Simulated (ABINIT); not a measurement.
Crystal: MnPd.

```xyz
2
Lattice="3.1101 0.0000 0.0000 0.0000 3.1101 0.0000 0.0000 0.0000 3.1101" Properties=species:S:1:pos:R:3 pbc="T T T"
Pd    1.5551    1.5551    1.5551
Mn    0.0000    0.0000    0.0000
```

The cell comes from a database or a generator and needn't be the stable form of this composition.

Base run:

| Quantity | Value |
| --- | --- |
| Program | ABINIT 10.8.3 (patched build) |
| Functional | AM05 |
| Potentials or basis | JTH PAW PBE v2.0 |
| Cutoff | 844 eV |
| k mesh | 7 × 7 × 7 |
| Occupations | fermi-dirac, width 0.05 eV |
| Spin | collinear spin, ferromagnetic start |
| Starting moments | [0.0, 4.0] μB |

Its results: band gap on the k mesh none (metal or under the smearing width); pressure -5.3 GPa; net moment -4.53 μB per cell; site moments Pd -0.41; Mn -3.84 μB.

Q: After a change of settings the same cell gave: band gap on the k mesh none (metal or under the smearing width); pressure 8.9 GPa; net moment -4.47 μB per cell; site moments Pd -0.41; Mn -3.81 μB. Which change was it?
A. functional from AM05 to BLYP
B. functional from AM05 to PBEsol
C. functional from AM05 to revPBE
D. functional from AM05 to LDA

A: A.

BLYP binds less tightly than AM05, so the same cell stands under more pressure.

Caveats: the PAW data sets were made with another functional, which shifts forces and pressure a little.

Timing: 7 timed runs behind this (inputs of 2 atoms) took 3 to 4.1 min of wall time each (median 3.1 min), on one thread of Arm Neoverse V1. Of these: LDA band structure, 3 min; PBE band structure, 3.1 min; revPBE band structure, 3.1 min; PBEsol band structure, 3.6 min; AM05 band structure, 3.9 min; BLYP band structure, 4.1 min. This isn't a like-for-like benchmark. The hosts were shared with other jobs, which can slow a run.
